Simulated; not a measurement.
The system is YbSe.

```
Yb Se
1.0
     0.00000    2.93350    2.93350
     2.93350    0.00000    2.93350
     2.93350    2.93350    0.00000
Yb Se
1 1
Direct
  0.00000 0.00000 0.00000
  0.50000 0.50000 0.50000
```

A run of the program on this cell left the log below. Logs are shortened: lines on timing, memory, paths and dates and some standing lists are left out, and cuts for length are marked.

```text
Warning: where an SCF of this run starts from atoms to list the orders of its open shells, Yb (site 0, from 0) starts with -0.44 μB on its 4f shell, in the place of the -0.18 μB that the deck gives it: an open f shell starts with all that it can hold by Hund's first rule. To start from spheres of the given moment, type scf.initial_density.shell_occupations: []
Warning: RAYON_NUM_THREADS=2 ignored (pool sized by the plan → 2); use --threads N
Engine: dft, aarch64-unknown-linux-gnu
Pseudopotentials: kind: paw
Pseudopotential: Yb, paw, valence charge 24, recommended cutoff 420 eV (normal), Yb.paw
Pseudopotential: Se, paw, valence charge 16, recommended cutoff 420 eV (normal), Se.paw
Functional definition: PBE
  parameter kappa = 0.804
  parameter beta = 0.06672455060314922
  exchange = pbe_x(kappa = kappa, mu = beta*pi^2/3)
  correlation = pbe_c(beta = beta)
Crystal: 2 atoms, lattice volume = 50.488 Å³
Basis set: ecut = 420 eV, 965 PW (Γ), exchange–correlation on 60×60×60 points (8 copies of the dense FFT grid, shifted against one another)
Bands: 25, of which v1, the nominal top of the filled ones, is band 20 counted from 1 (19 counted from 0)
Symmetry: 48 space group operations
Space group: Fm-3m (ITA 225), of the structure as read, at distance tolerance 3.7e-5 Å
Magnetic group: BNS 225.116 (UNI 1618), of the structure as read, at distance tolerance 3.7e-5 Å
k-points: 29 of 512
Non-local potential: Yb, projectors of the file, l = 0: 3, l = 1: 2, l = 2: 2, l = 3: 3
Non-local potential: Se, projectors of the file, l = 0: 2, l = 1: 2, l = 2: 3, l = 3: 1
PAW form: soft (Blöchl's): semilocal exchange-correlation on the pseudo side does not see the compensation charge
PAW one-centre angular grid: Yb, 590 points (default); XC on 64 Gauss nodes
PAW one-centre angular grid: Se, 590 points (default); XC on 64 Gauss nodes
[... 24 lines left out ...]
SCF converged after 13 iterations
Magnetization: 0.0000 μB (20.0000 up, 20.0000 down)
Absolute magnetization: 0.0000 μB (∫|ρ↑−ρ↓|, with the PAW one-centre terms)
Spin contamination: 0.0000 ħ² per cell (⟨S²⟩ above its minimum at these occupations)
Per-site moments (μB) at R_I (Å): [(1.1742925401536507e-6, 1.21006875), (2.637830774181899e-7, 1.21006875)]
Free energy (F): -19267.967599 eV
Harris-Foulkes:  -19267.967599 eV  (|F-HF|=3.35e-8)
Internal energy: -19267.955975 eV  (E = F + TS)
E sigma→0 (E₀):  -19267.961787 eV
Entropy (-TS):   -0.011624 eV (-5.812 meV/atom)
Fermi energy:    12.717902 eV
--- Per-component energies (eV) ---
  E_band       = -277.823617
  E_kinetic    = 475.834051
  E_local      = -8171.155266  (includes V_loc(G=0)·N_el)
  E_nonlocal   = -44.710785
  E_hartree    = 3715.663440
  E_xc         = -269.521465
  E_vxc        = -304.271492  (∫ρ·V_xc dr)
  E_paw        = -9265.846479  (= ΣΔE_a)
  E_vpaw       = 335.170756  (= ΣTr[D̂ρ^β])
  E_aug_tail   = -0.000586  (compensation charges beyond the density's cutoff)
  E_ewald      = -5708.218885
  E_smearing   = -0.011624  (= −TS)
  E_closure    = -0.000000  (closes the sum)
  Σ components = -19267.967599   (vs F -19267.967599, Δ=0.00e0)
--- Forces (eV/Å), atoms counted from 1 ---
  atom   1  Yb    -0.00000000    -0.00000000    -0.00000000
  atom   2  Se     0.00000000     0.00000000     0.00000000
  max |Σ_I F_I| component: 1.37e-29 eV/Å
--- Stress (GPa, compression-positive) ---
       -0.271108       0.000000      -0.000000
        0.000000      -0.271108       0.000000
       -0.000000       0.000000      -0.271108
  P = ⅓ Tr σ = -0.2711 GPa (-2.711 kbar)
--- Band table (eV; the first three rows and the last of 58) ---
  k-point 0 ↑: bands = ["-38.9087", "-35.5292", "-35.5292", "-35.5222", "-35.5222", "-35.5222", "-11.3030", "-11.3030", "-11.3030", "-1.5980", "10.1996", "10.1996", "10.1996", "12.3261", "12.4176", "12.4176", "12.4176", "12.6727", "12.6727", "12.6727", "13.3673", "14.2616", "14.2616", "14.2616", "15.2020"]
  k-point 1 ↑: bands = ["-38.9082", "-35.5292", "-35.5292", "-35.5222", "-35.5222", "-35.5222", "-11.3284", "-11.3048", "-11.3048", "-1.4778", "9.3995", "9.9697", "9.9697", "12.3235", "12.4014", "12.4014", "12.4180", "12.5116", "12.5653", "12.5653", "13.9507", "14.5616", "14.5616", "14.7931", "15.7769"]
  k-point 2 ↑: bands = ["-38.9069", "-35.5292", "-35.5292", "-35.5221", "-35.5221", "-35.5221", "-11.3883", "-11.3089", "-11.3089", "-1.1716", "8.0921", "9.5020", "9.5020", "12.3119", "12.3701", "12.3701", "12.4190", "12.4292", "12.4474", "12.4474", "14.2545", "15.3025", "15.3025", "16.4376", "17.1465"]
  k-point 28 ↓: bands = ["-38.9042", "-35.5292", "-35.5288", "-35.5221", "-35.5221", "-35.5219", "-11.3903", "-11.3903", "-11.3614", "-0.8127", "8.4159", "8.4893", "8.4893", "12.3321", "12.3321", "12.3688", "12.3688", "12.3880", "12.4102", "12.4334", "15.1815", "15.1815", "15.7460", "17.5637", "18.1992"]
```

What input gives this log?

Single point with PBE, collinear spin, random start. The files as run (others can give the same):

input.yaml
```yaml
crystal:
  lattice:
    - [0.0, 2.9335, 2.9335]
    - [2.9335, 0.0, 2.9335]
    - [2.9335, 2.9335, 0.0]
  atoms:
    - { symbol: Yb, position: [0.0, 0.0, 0.0], spin: -0.18 }
    - { symbol: Se, position: [0.5, 0.5, 0.5] }
hamiltonian:
  xc: pbe
  pseudopotentials: { kind: paw }
magnetization:
  spin_polarized: true
kpoints:
  mp_grid: { grid: [8, 8, 8] }
scf:
  occupations: { method: fermi_dirac, width: 0.05 }
output:
  forces: true
  stress: true
  eigenvalues: true
```

Potentials or basis: built-in PAW.
Launch:
```sh
$ dft run input.yaml --threads 2 --pin off --max-ram 5632MiB --backend cpu --events-out ev --progress --plain --runs-dir out
```

Caveat: spin-orbit coupling is left out, which moves the levels of the heavy elements; without U or exact exchange the f levels are misplaced, which can shift volumes; the starting moments weren't kept.

Timing: the PBE single point behind this (2 atoms in its input) took 3.5 s on 2 threads of Arm Neoverse V2, with a peak memory of 0.37 GiB. The host was shared, so the time is rough. The program was a development build.
